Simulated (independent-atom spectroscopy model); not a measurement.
**AlClO: spectra and optical constants from atomic data**

What would one expect for AlClO? Wanted: its photoelectron survey, its X-ray refractive index, its attenuation of X-rays and its core-loss edges.

The numbers are computed with independent-atom spectroscopy model (version 2): independent atoms, textbook formulas over atomic cross sections; no chemical shifts or fine structure; level and line energies, yields and scattering factors come from tables.

**1. Composition and density**

| Item | Value |
| --- | --- |
| formula | AlClO |
| density | 2.599 g/cm³ (from a deposited cell) |
| molar mass | 78.43 g/mol |
| atoms per volume | 59.9 per nm³ |

```tsv
element	atoms (%)	mass (%)
Al	33.3	34.4
Cl	33.3	45.2
O	33.3	20.4
```

**2. Photoelectron survey**

Model: photoelectron survey: area = atoms x Dirac-Hartree-Slater cross section x dipole angular factor (unpolarised) x TPP-2M path with the stated gap; tabulated elemental binding energies, no chemical shifts, flat transmission; full shells over 14 eV, above 150 eV kinetic energy and 1 percent.

Given to the script:

```json
{
  "elements": ["Al", "Cl", "O"],
  "counts": [1, 1, 1],
  "density": 2.599,
  "photon_energy": 1486.7,
  "source_analyser_angle": 60,
  "valence_electrons": 16,
  "tpp_gap_parameter": 0.0
}
```

Units: density in g/cm³, photon_energy in eV, source_analyser_angle in degrees, tpp_gap_parameter in eV.

Values from the result record (blanks as "-"):

```text
{
  "status": "converged",
  "peak_element": ["Cl", "Al", "Al", "Cl", "Cl", "Cl", "O"],
  "peak_orbital": ["3s", "2p", "2s", "2p3/2", "2p1/2", "2s", "1s"],
  "peak_binding [eV]": [18.0, 72.6, 117.8, 200.0, 202.0, 270.0, 532.0],
  "peak_area [% of strongest]": [8.7806, 23.383, 34.333, 62.021, 31.743, 70.664, 100.0]
}
```

With kinetic energies (work function left out):

```tsv
peak	binding (eV)	kinetic (eV)	area (%)
Cl 3s	18.0	1468.7	8.78
Al 2p	72.6	1414.1	23.4
Al 2s	117.8	1368.9	34.3
Cl 2p3/2	200.0	1286.7	62.0
Cl 2p1/2	202.0	1284.7	31.7
Cl 2s	270.0	1216.7	70.7
O 1s	532.0	954.7	100
```

Spectrum (XPS); heights are relative areas.

```
   Cl 3s 18.00      8.78 ###
   Al 2p 72.60      23.4 #######
   Al 2s 117.8      34.3 ###########
Cl 2p3/2 200.0      62.0 ####################
Cl 2p1/2 202.0      31.7 ##########
   Cl 2s 270.0      70.7 #######################
    O 1s 532.0       100 ################################
```
(% of the strongest)

**3. Optical constants in the X-ray range**

Model: refractive index n = 1 - delta + i beta from Henke atomic scattering factors, independent atoms (rough under about 100 eV); 1/e length of the intensity, critical angle sqrt(2 delta) where beta is under 0.3 delta.

Given to the script:

```json
{
  "elements": ["Al", "Cl", "O"],
  "counts": [1, 1, 1],
  "density": 2.599,
  "photon_energy": [51.3, 71.3, 277.0, 1486.7, 1740.0, 2984.3, 4270.0, 4510.8, 6403.8, 13600.0]
}
```

Units: density in g/cm³, photon_energy in eV.

Values from the result record (blanks as "-"):

```text
{
  "status": "converged",
  "delta": [0.063111, 0.023961, 0.0048156, 0.0002125, 0.00016158, 5.587e-05, 2.9157e-05, 2.6176e-05, 1.3003e-05, 2.8512e-06],
  "beta": [0.026838, 0.013301, 0.003244, 1.5746e-05, 2.3794e-05, 8.5928e-06, 2.3174e-06, 1.8874e-06, 4.9919e-07, 2.6524e-08],
  "attenuation_length [um]": [0.071663, 0.10404, 0.1098, 4.2146, 2.3831, 3.8475, 9.9709, 11.589, 30.864, 273.52],
  "critical_angle [deg]": ["-", "-", "-", 1.1812, 1.03, 0.60566, 0.43753, 0.41456, 0.29218, 0.13682],
  "electron_density [1/A^3]": 0.75833
}
```

The same by photon energy:

```tsv
energy (eV)	λ (nm)	δ	β	β/δ	1/e length (μm)
51.300	24.17	0.0631	0.0268	0.43	0.0717
71.300	17.39	0.0240	0.0133	0.56	0.104
277.00	4.476	0.00482	0.00324	0.67	0.110
1486.7	0.8340	2.12e-04	1.57e-05	0.074	4.21
1740.0	0.7126	1.62e-04	2.38e-05	0.15	2.38
2984.3	0.4155	5.59e-05	8.59e-06	0.15	3.85
4270.0	0.2904	2.92e-05	2.32e-06	0.079	9.97
4510.8	0.2749	2.62e-05	1.89e-06	0.072	11.6
6403.8	0.1936	1.30e-05	4.99e-07	0.038	30.9
13600	0.09116	2.85e-06	2.65e-08	0.0093	274
```

**4. Mass attenuation**

Model: mass attenuation by the mixture rule over the Elam, Ravel and Sieber tables (photoabsorption, coherent and incoherent scattering); narrow-beam half-value layer.

Given to the script:

```json
{
  "elements": ["Al", "Cl", "O"],
  "counts": [1, 1, 1],
  "density": 2.599,
  "photon_energy": [15, 20, 40, 71.4, 131.0, 140.5, 150, 356, 408.0, 661.7]
}
```

Units: density in g/cm³, photon_energy in keV.

Values from the result record (blanks as "-"):

```text
{
  "status": "converged",
  "mass_attenuation [cm^2/g]": [11.177, 4.8597, 0.75298, 0.25839, 0.15272, 0.14697, 0.1421, 0.098151, 0.092739, 0.075136],
  "half_value_layer [mm]": [0.23861, 0.54879, 3.5419, 10.322, 17.463, 18.146, 18.768, 27.172, 28.758, 35.495],
  "photo_share [%]": [95.813, 92.557, 70.081, 32.671, 7.9775, 6.636, 5.5773, 0.57249, 0.41114, 0.14352],
  "coherent_share [%]": [3.0506, 4.6125, 10.01, 10.675, 5.84, 5.311, 4.8472, 1.2987, 1.0492, 0.49498],
  "incoherent_share [%]": [1.1363, 2.8307, 19.909, 56.654, 86.182, 88.053, 89.575, 98.129, 98.54, 99.361]
}
```

With the share that passes 1 mm:

```tsv
energy (keV)	μ/ρ (cm²/g)	μ (1/cm)	half-value layer (mm)	through 1 mm
15.00	11.2	29.0	0.239	0.055
20.00	4.86	12.6	0.549	0.28
40.00	0.753	1.96	3.54	0.82
71.40	0.258	0.672	10.3	0.94
131.0	0.153	0.397	17.5	0.96
140.5	0.147	0.382	18.1	0.96
150.0	0.142	0.369	18.8	0.96
356.0	0.0982	0.255	27.2	0.97
408.0	0.0927	0.241	28.8	0.98
661.7	0.0751	0.195	35.5	0.98
```

**5. Core-loss edges**

Model: core-loss signal of a thin specimen = atoms x partial cross section (first Born, Dirac-Hartree-Slater continuum), each subshell from its own tabulated edge; single scattering, no white lines; K, p, d and f edges from 35 to 3200 eV, the lower partner alone where a pair is split widely.

Given to the script:

```json
{
  "elements": ["Al", "Cl", "O"],
  "counts": [1, 1, 1],
  "density": 2.599,
  "beam_energy": 200,
  "collection_angle": 10,
  "window": 200
}
```

Units: density in g/cm³, beam_energy in keV, collection_angle in mrad, window in eV.

Values from the result record (blanks as "-"):

```text
{
  "status": "converged",
  "edge_element": ["Al", "Cl", "O", "Al"],
  "edge_name": ["L23", "L23", "K", "K"],
  "edge_energy [eV]": [72.5, 200.0, 532.0, 1559.0],
  "edge_cross_section [b]": [142400.0, 43313.0, 2047.5, 157.58],
  "edge_signal [% of strongest]": [100.0, 30.417, 1.4379, 0.11066]
}
```

Spectrum (EELS); heights are relative areas.

```
Al L23 72.50       100 ################################
Cl L23 200.0      30.4 ###########################
   O K 532.0      1.44 ##############
   Al K 1559     0.111 ###
```
(bars on a logarithmic scale, % of the strongest)

**6. What came out**

```
                               quantity               value
           strongest photoelectron peak      O 1s, 532.0 eV
                       δ, β at 13600 eV  2.85e-06, 2.65e-08
                 1/e length at 13600 eV              274 μm
                   critical angle there              0.137°
half-value layer at 15.00 and 661.7 keV   0.239 and 35.5 mm
                    strongest loss edge    Al L23, 72.50 eV
```

In words: In the survey the strongest is O 1s at 532.0 eV; Cl gives 52 % of the summed signal with 33 % of the atoms. The 2s peaks of N, O and F are left out. An edge falls between 1487 and 1740 eV, where β grows with energy instead of falling. Compton scattering overtakes photoabsorption between 40.00 and 71.40 keV. In the loss spectrum the strongest is Al L23 at 72.50 eV; Al gives 76 % of the summed signal with 33 % of the atoms. These are estimates from free-atom data; close to edges a real sample differs.
